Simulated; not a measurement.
# ZrSe3 (database structure): how the settings move a single-point run

Aim: see which settings change the result for ZrSe3 (database structure), by how much, and at what cost.

Computed with an electronic-structure code (reference: DFT r2SCAN, plane waves, PAW, scalar-relativistic, no spin polarisation, unless a step's input says otherwise).

## 1. The system as given

The structure is monoclinic, space group P2_1/m (No. 11). The conventional cell has a = 5.414 Å, b = 3.773 Å, c = 9.458 Å, α = 90.00°, β = 97.50°, γ = 90.00°. Around Se (site symmetry m) lie 1 Se at 2.35 Å and 2 Zr at 2.75 Å. Se (site symmetry m) is surrounded by 1 Se at 2.35 Å and 2 Zr at 2.74 Å. Around Zr (site symmetry m) lie 8 Se at 2.73 to 2.89 Å. Se (site symmetry m) has 4 Zr at 2.73 to 2.89 Å as nearest neighbours.

Structure file:

```
Se Zr
1.0
     5.41443    0.00000    0.00000
     0.00000    3.77309    0.00000
    -1.23448    0.00000    9.37682
Se Zr
6 2
Direct
  0.88800 0.75000 0.16900
  0.11200 0.25000 0.83100
  0.45500 0.75000 0.17500
  0.54500 0.25000 0.82500
  0.76400 0.75000 0.55300
  0.23600 0.25000 0.44700
  0.71500 0.25000 0.34300
  0.28500 0.75000 0.65700
```

## 2. Reference

Input file input.yaml:

```yaml
crystal:
  lattice:
    - [5.41443, 0.0, 0.0]
    - [0.0, 3.773087, 0.0]
    - [-1.23448, 0.0, 9.376821]
  atoms:
    - { symbol: Se, position: [0.888, 0.75, 0.169] }
    - { symbol: Se, position: [0.112, 0.25, 0.831] }
    - { symbol: Se, position: [0.455, 0.75, 0.175] }
    - { symbol: Se, position: [0.545, 0.25, 0.825] }
    - { symbol: Zr, position: [0.715, 0.25, 0.343] }
    - { symbol: Zr, position: [0.285, 0.75, 0.657] }
    - { symbol: Se, position: [0.764, 0.75, 0.553] }
    - { symbol: Se, position: [0.236, 0.25, 0.447] }
  symmetry: { tolerance: 0.0003 }
kpoints:
  mp_grid: { grid: [4, 5, 2], shift: [0, 0, 0] }
magnetization:
  spin_polarized: false
scf:
  occupations: { method: fermi_dirac, width: 0.0872 }
hamiltonian:
  pseudopotentials: { kind: paw }
  xc: r2scan
basis:
  ecutwfc: 500
output:
  forces: true
  stress: true
  eigenvalues: true
```

Launch:

```console
$ dft run input.yaml --threads 1 --pin off --max-ram 2560MiB --backend cpu --events-out ev --progress --plain --runs-dir out
```

The log of the run, shortened:

```text
Warning: RAYON_NUM_THREADS=1 ignored (pool sized by the plan → 1); use --threads N
[...]
Pseudopotentials: kind: paw
Pseudopotential: Se, paw, valence charge 16, recommended cutoff 500 eV (meta_gga), Se.paw
Pseudopotential: Zr, paw, valence charge 12, recommended cutoff 500 eV (meta_gga), Zr.paw
Functional definition: r2SCAN
[...]
Crystal: 8 atoms, lattice volume = 191.560 Å³
Basis set: ecut = 500 eV, 4829 PW (Γ), exchange–correlation on 160×120×288 points (64 copies of the dense FFT grid, shifted against one another)
Bands: 72, of which v1, the nominal top of the filled ones, is band 60 counted from 1 (59 counted from 0)
Symmetry: 4 space group operations
Space group: P21/m (ITA 11), of the structure as read, at distance tolerance 1.7e-3 Å
k-points: 18 of 40
[...]
SCF iter   1: F=—  HF=-41268.552564 eV  |F-HF|=—  |Δ(HF+E_count)|=         —  Δρ=9.51e-3  dr2=3.53e-1  dr2_τ=5.00e-2  ethr=1.77e-3  ⟨swp⟩=5.6  Hψ=4395  notcnv=0  defer=9
[...]
SCF iter   8: F=-41268.635176 eV  HF=-41268.635176 eV  |F-HF|=2.09e-8  |Δ(HF+E_count)|=   7.53e-8  Δρ=4.79e-6  dr2=5.28e-8  dr2_τ=1.83e-9  ethr=8.33e-11  ⟨swp⟩=8.0  Hψ=5427  notcnv=0
[...]
SCF converged after 8 iterations
Free energy (F): -41268.635176 eV
[...]
E sigma→0 (E₀):  -41268.632603 eV
Entropy (-TS):   -0.005147 eV (-0.643 meV/atom)
Fermi energy:    9.482851 eV
[...]
--- Forces (eV/Å), atoms counted from 1 ---
  atom   1  Se    -0.06790596     0.00000000    -0.09682823
  atom   2  Se     0.06790596    -0.00000000     0.09682823
  atom   3  Se     0.07466927     0.00000000    -0.08489389
  atom   4  Se    -0.07466927    -0.00000000     0.08489389
  atom   5  Zr    -0.04119864    -0.00000000     0.04809601
  atom   6  Zr     0.04119864     0.00000000    -0.04809601
  atom   7  Se    -0.08201552    -0.00000000     0.11290967
  atom   8  Se     0.08201552     0.00000000    -0.11290967
[...]
--- Stress (GPa, compression-positive) ---
        1.693140      -0.000000      -0.002031
       -0.000000       1.434263      -0.000000
       -0.002031      -0.000000       1.970974
  P = ⅓ Tr σ = 1.6995 GPa (16.995 kbar)
--- Band table (eV; the first three rows and the last of 18) ---
[...]
```

Wall time 36 s (1 thread of AMD EPYC 7R43 (Zen 3), shared host); peak memory 0.94 GiB.

## 3. Changed: hubbard.sites [{species: Zr, l: d, u_eff: 4.0}], hubbard.double_counting amf

Changes to input.yaml since step 2:

```diff
@@ -24,2 +24,3 @@
   xc: r2scan
+  hubbard: { sites: [{ species: Zr, l: d, u_eff: 4.0 }], double_counting: amf }
 basis:
```

Launch:

```console
$ dft run input.yaml --threads 1 --pin off --max-ram 2560MiB --backend cpu --events-out ev --progress --plain --runs-dir out
```

The log of the run, shortened:

```text
Warning: RAYON_NUM_THREADS=1 ignored (pool sized by the plan → 1); use --threads N
Se: projections on atomic orbitals take those of the free atom [Ar] 3d10 4s2 4p4, of charge +0.00 (hamiltonian.pseudopotentials.projection_atoms); the dataset's partial waves leave at most 2.3e-6 of an orbital's norm unspanned inside its sphere
Zr: projections on atomic orbitals take those of the free atom [Ar 3d10] 4s2 4p6 4d2 5s2, of charge +0.00 (hamiltonian.pseudopotentials.projection_atoms); the dataset's partial waves leave at most 4.4e-6 of an orbital's norm unspanned inside its sphere
[...]
[... 4 set-up lines as earlier in the session ...]
[...]
Crystal: 8 atoms, lattice volume = 191.560 Å³
[...]
SCF converged after 11 iterations
Free energy (F): -41268.805713 eV
[...]
E sigma→0 (E₀):  -41268.803106 eV
Entropy (-TS):   -0.005214 eV (-0.652 meV/atom)
Fermi energy:    9.479370 eV
[...]
DFT+U double counting: amf (around mean field; hamiltonian.hubbard.double_counting)
--- Forces (eV/Å), atoms counted from 1 ---
  atom   1  Se    -0.12397713     0.00000000    -0.11091107
  atom   2  Se     0.12397713    -0.00000000     0.11091107
  atom   3  Se     0.12771248     0.00000000    -0.09432124
  atom   4  Se    -0.12771248    -0.00000000     0.09432124
  atom   5  Zr    -0.02785618    -0.00000000     0.11269339
  atom   6  Zr     0.02785618     0.00000000    -0.11269339
  atom   7  Se    -0.08149689    -0.00000000     0.06262277
  atom   8  Se     0.08149689     0.00000000    -0.06262277
[...]
--- Stress (GPa, compression-positive) ---
        1.637214      -0.000000      -0.028072
       -0.000000       1.842975      -0.000000
       -0.028071      -0.000000       1.966136
  P = ⅓ Tr σ = 1.8154 GPa (18.154 kbar)
--- Band table (eV; the first three rows and the last of 18) ---
[...]
Occupation matrices written to <dir>
```

Wall time 79 s (1 thread of AMD EPYC 7R43 (Zen 3), shared host); peak memory 1.1 GiB.

Changing the Hubbard U moves the energy by -21.3 meV/atom, and the largest force goes from 0.14 to 0.17 eV/Å. The U term adds an energy of its own, so the shift says nothing about which run is better. Cost: 11 SCF cycles against 8, 79 s against 36 s.

## 4. Changing settings: scf.algorithm direct_min, eigensolver.kind davidson, basis.precision f64

Changes to input.yaml since step 2:

```diff
@@ -21,2 +21,4 @@
   occupations: { method: fermi_dirac, width: 0.0872 }
+  algorithm: direct_min
+  eigensolver: { kind: davidson }
 hamiltonian:
@@ -26,2 +28,3 @@
   ecutwfc: 500
+  precision: f64
 output:
```

Launch:

```console
$ dft run input.yaml --threads 1 --pin off --max-ram 2560MiB --backend cpu --events-out ev --progress --plain --runs-dir out
```

The log of the run, shortened:

```text
Warning: RAYON_NUM_THREADS=1 ignored (pool sized by the plan → 1); use --threads N
[...]
[... 4 set-up lines as earlier in the session ...]
[...]
Crystal: 8 atoms, lattice volume = 191.560 Å³
Basis set: ecut = 500 eV, 4829 PW (Γ), exchange–correlation on 160×120×288 points (64 copies of the dense FFT grid, shifted against one another)
Bands: 72, of which v1, the nominal top of the filled ones, is band 60 counted from 1 (59 counted from 0)
[... 2 set-up lines as earlier in the session ...]
k-points: 18 of 40
[...]
Free energy (F): -41268.635176 eV
[...]
E sigma→0 (E₀):  -41268.632602 eV
Entropy (-TS):   -0.005148 eV (-0.644 meV/atom)
Fermi energy:    9.482817 eV
[...]
--- Forces (eV/Å), atoms counted from 1 ---
  atom   1  Se    -0.06793539     0.00000000    -0.09677208
  atom   2  Se     0.06793539    -0.00000000     0.09677208
  atom   3  Se     0.07468848     0.00000000    -0.08488378
  atom   4  Se    -0.07468848    -0.00000000     0.08488378
  atom   5  Zr    -0.04120769    -0.00000000     0.04803270
  atom   6  Zr     0.04120769     0.00000000    -0.04803270
  atom   7  Se    -0.08201500    -0.00000000     0.11289302
  atom   8  Se     0.08201500     0.00000000    -0.11289302
[...]
--- Stress (GPa, compression-positive) ---
        1.693045      -0.000000      -0.002043
       -0.000000       1.434425      -0.000000
       -0.002043      -0.000000       1.971189
  P = ⅓ Tr σ = 1.6996 GPa (16.996 kbar)
--- Band table (eV; the first three rows and the last of 18) ---
[...]
```

Wall time 2.7 min (1 thread of AMD EPYC 7R43 (Zen 3), shared host); peak memory 1.3 GiB.

Same state: the changed solver and arithmetic precision leaves the energy within 0.5 meV/atom. Cost: 6 SCF cycles against 8, 2.7 min against 36 s.

## 5. Variant: dispersion d3bjatm

Changes to input.yaml since step 2:

```diff
@@ -24,2 +24,3 @@
   xc: r2scan
+  dispersion: d3bjatm
 basis:
```

Launch:

```console
$ dft run input.yaml --threads 1 --pin off --max-ram 2560MiB --backend cpu --events-out ev --progress --plain --runs-dir out
```

The log of the run, shortened:

```text
Warning: RAYON_NUM_THREADS=1 ignored (pool sized by the plan → 1); use --threads N
[...]
[... 4 set-up lines as earlier in the session ...]
[...]
Crystal: 8 atoms, lattice volume = 191.560 Å³
Basis set: ecut = 500 eV, 4829 PW (Γ), exchange–correlation on 160×120×288 points (64 copies of the dense FFT grid, shifted against one another)
Bands: 72, of which v1, the nominal top of the filled ones, is band 60 counted from 1 (59 counted from 0)
[... 2 set-up lines as earlier in the session ...]
k-points: 18 of 40
[...]
SCF converged after 8 iterations
Free energy (F): -41269.975967 eV
[...]
E sigma→0 (E₀):  -41269.973394 eV
Entropy (-TS):   -0.005147 eV (-0.643 meV/atom)
Fermi energy:    9.482851 eV
[...]
--- Forces (eV/Å), atoms counted from 1 ---
  atom   1  Se    -0.06741712     0.00000000    -0.09425127
  atom   2  Se     0.06741712    -0.00000000     0.09425127
  atom   3  Se     0.07511493     0.00000000    -0.07944406
  atom   4  Se    -0.07511493    -0.00000000     0.07944406
  atom   5  Zr    -0.04099607    -0.00000000     0.04959069
  atom   6  Zr     0.04099607     0.00000000    -0.04959069
  atom   7  Se    -0.08215880    -0.00000000     0.11003845
  atom   8  Se     0.08215880     0.00000000    -0.11003845
[...]
--- Stress (GPa, compression-positive) ---
        0.670065      -0.000000       0.002735
       -0.000000       0.435852      -0.000000
        0.002734      -0.000000       0.991676
  P = ⅓ Tr σ = 0.6992 GPa (6.992 kbar)
--- Band table (eV; the first three rows and the last of 18) ---
[...]
```

Run time: 30 s. Hardware: 1 thread of AMD EPYC 7R43 (Zen 3), shared host; peak memory 0.95 GiB.

The energy moves by -167.6 meV/atom, nearly all of it the dispersion term itself (-167.6 meV/atom); that offset belongs to the model and is no gain or loss of stability; the pressure goes from 1.7 to 0.7 GPa.

## 6. Changed: dr2_threshold 1.0e-09, mixing.algorithm anderson, mixing.beta 0.5

Changes to input.yaml since step 2:

```diff
@@ -21,2 +21,4 @@
   occupations: { method: fermi_dirac, width: 0.0872 }
+  convergence: { dr2_threshold: 1.0e-09 }
+  mixing: { algorithm: anderson, beta: 0.5 }
 hamiltonian:
```

Launch:

```console
$ dft run input.yaml --threads 1 --pin off --max-ram 2560MiB --backend cpu --events-out ev --progress --plain --runs-dir out
```

The log of the run, shortened:

```text
Warning: output.stress: scf.convergence.dr2_threshold = 1e-9 eV is looser than the 8e-10 eV advised for a printed stress (1e-10 eV for each atom of the cell: 8). What an SCF threshold leaves in a stress goes as its square root, and in the free energy as the threshold itself, and one [...]
Warning: RAYON_NUM_THREADS=1 ignored (pool sized by the plan → 1); use --threads N
[...]
[... 4 set-up lines as earlier in the session ...]
[...]
Crystal: 8 atoms, lattice volume = 191.560 Å³
Basis set: ecut = 500 eV, 4829 PW (Γ), exchange–correlation on 160×120×288 points (64 copies of the dense FFT grid, shifted against one another)
Bands: 72, of which v1, the nominal top of the filled ones, is band 60 counted from 1 (59 counted from 0)
[... 2 set-up lines as earlier in the session ...]
[...]
SCF converged after 11 iterations
Stability not checked: this state was not tested for a lower state beside it, because the mixer in use, unlike msr1, does not test its closes by its own steps (another_mixer; see scf.mixing.algorithm and scf.lower_state_search)
Free energy (F): -41268.635176 eV
[...]
E sigma→0 (E₀):  -41268.632602 eV
Entropy (-TS):   -0.005148 eV (-0.643 meV/atom)
Fermi energy:    9.482838 eV
[...]
--- Forces (eV/Å), atoms counted from 1 ---
  atom   1  Se    -0.06790116     0.00000000    -0.09680867
  atom   2  Se     0.06790116    -0.00000000     0.09680867
  atom   3  Se     0.07465536     0.00000000    -0.08490634
  atom   4  Se    -0.07465536    -0.00000000     0.08490634
  atom   5  Zr    -0.04120249    -0.00000000     0.04803209
  atom   6  Zr     0.04120249     0.00000000    -0.04803209
  atom   7  Se    -0.08201617    -0.00000000     0.11292229
  atom   8  Se     0.08201617     0.00000000    -0.11292229
[...]
--- Stress (GPa, compression-positive) ---
        1.693221      -0.000000      -0.002039
       -0.000000       1.434366      -0.000000
       -0.002039      -0.000000       1.971159
  P = ⅓ Tr σ = 1.6996 GPa (16.996 kbar)
--- Band table (eV; the first three rows and the last of 18) ---
[...]
```

Wall time 33 s (1 thread of AMD EPYC 7R43 (Zen 3), shared host); peak memory 0.95 GiB.

Same state: the changed convergence setting and mixing leaves the energy within 0.5 meV/atom. Cost: 11 SCF cycles against 8.

## 7. All runs together

```
                                                                            run     ending                                         energy change  pressure (GPa)  gap (eV)  force (eV/Å)  cycles     time
                                                                      reference  converged                                                     0             1.7      0.63          0.14       8     36 s
1: hubbard.sites [{species: Zr, l: d, u_eff: 4.0}], hubbard.double_counting amf  converged  -21.3 meV/atom (U changed: no physical gain or loss)             1.8      0.63          0.17      11     79 s
    2: scf.algorithm direct_min, eigensolver.kind davidson, basis.precision f64  converged                                          0.0 meV/atom             1.7      0.63          0.14       6  2.7 min
                                                          3: dispersion d3bjatm  converged      -167.6 meV/atom (offset of the dispersion model)             0.7      0.63          0.14       8     30 s
           4: dr2_threshold 1.0e-09, mixing.algorithm anderson, mixing.beta 0.5  converged                                          0.0 meV/atom             1.7      0.63          0.14      11     33 s
```

Residual by cycle in the longest SCF loop of each run; runs are numbered as in the table. The quantity is the density residual dr2, in eV.

```
cycle  reference    run 1   run 2    run 3    run 4
    1      0.353     57.2    0.35    0.353    0.353
    2     0.0254     55.5  0.0813   0.0254   0.0254
    3    0.00431        5  4.9e-4  0.00431  0.00556
    4     2.8e-4    0.107  9.6e-6   2.8e-4   8.8e-4
    5     2.5e-5   0.0458  4.2e-7   2.5e-5   8.6e-5
    6     2.5e-6  0.00706  8.2e-9   2.5e-6   6.2e-6
    7     5.3e-7   1.9e-4       -   5.3e-7   1.7e-6
    8     5.3e-8   4.9e-5       -   5.3e-8   1.5e-7
    9          -   9.0e-6       -        -   3.7e-8
   10          -   2.8e-7       -        -   2.4e-9
   11          -   1.8e-8       -        -  2.5e-10
```

Of the converged runs whose energies compare with the reference's, none moves it noticeably. A changed U is a change of model: its shifts are not errors of convergence. Of the variants the dearest is «scf.algorithm direct_min, eigensolver.kind davidson, basis.precision f64» (2.7 min), the cheapest «dispersion d3bjatm» (30 s), on a shared host.
